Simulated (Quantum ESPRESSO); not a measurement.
Runs of Quantum ESPRESSO 7.5 on SiC (Moissanite 3C). The structure is cubic, space group F-43m (No. 216). The conventional cell has a = 4.358 Å, b = 4.358 Å, c = 4.358 Å, α = 90.00°, β = 90.00°, γ = 90.00°. Si (site symmetry -43m) has 4 C at 1.89 Å as nearest neighbours. C (site symmetry -43m) is surrounded by 4 Si at 1.89 Å. 

```tsv
task	level	potentials or basis	spin	cell	cutoff (eV)	most ionic steps	forc conv thr	etot conv thr	ion dynamics	cell dynamics	gap on the mesh (eV)	pressure (GPa)
band structure	PBE	PseudoDojo 0.4 FR PBE standard	SOC, no magnetisation	as given	1116	-	-	-	-	-	1.36	3.3
relaxation of cell and atoms	PBEsol	SSSP 1.3 efficiency PBE	off	relaxed to 2 GPa	857	40	0.0004 Ry/bohr	1e-05 Ry	bfgs	bfgs	(b)	2.0
relaxation of cell and atoms	PBEsol	SSSP 1.3 efficiency PBE	off	relaxed to 10 GPa	857	40	0.0004 Ry/bohr	1e-05 Ry	bfgs	bfgs	1.20	10.0
band structure	PBE	PseudoDojo 0.4.1 SR PBE standard	off	as given	1116	-	-	-	-	-	1.36	3.2
relaxation of cell and atoms	PBEsol	SSSP 1.3 efficiency PBE	off	relaxed to 0.3 kbar	857	40	0.0004 Ry/bohr	1e-05 Ry	bfgs	bfgs	(a)	0.0
relaxation of cell and atoms	PBEsol	SSSP 1.3 efficiency PBE	off	relaxed to 30 GPa	857	40	0.0004 Ry/bohr	1e-05 Ry	bfgs	bfgs	1.14	30.0
relaxation of cell and atoms	PBEsol	SSSP 1.3 efficiency PBE	off	relaxed to 20 GPa	857	40	0.0004 Ry/bohr	1e-05 Ry	bfgs	bfgs	1.17	20.0
relaxation of cell and atoms	PBEsol	SSSP 1.3 efficiency PBE	off	relaxed to 5 GPa	857	40	0.0004 Ry/bohr	1e-05 Ry	bfgs	bfgs	1.22	5.0
```

Alike in all rows: k mesh 10 × 10 × 10; smearing fermi-dirac 0.05 eV.

Question: Estimate the missing entries.

Answer: (a) 1.24; (b) 1.23.

Caveats: the potentials were made for another functional, which shifts forces and pressure (some runs); some levels on the path didn't converge (some runs).

A k mesh can miss the band edges.

Wall-clock times with 2 atoms in the input: PBEsol cell relaxation (6 runs), 23 to 35 s each on one thread of Intel Xeon 6975P-C (Granite Rapids); PBE band structure, 28 s on one thread of Arm Neoverse V1; PBE band structure with spin-orbit coupling, 2.1 min on one thread of Arm Neoverse V1. The times give a sense of scale, and aren't a controlled comparison. The hosts were shared, so the times are rough.
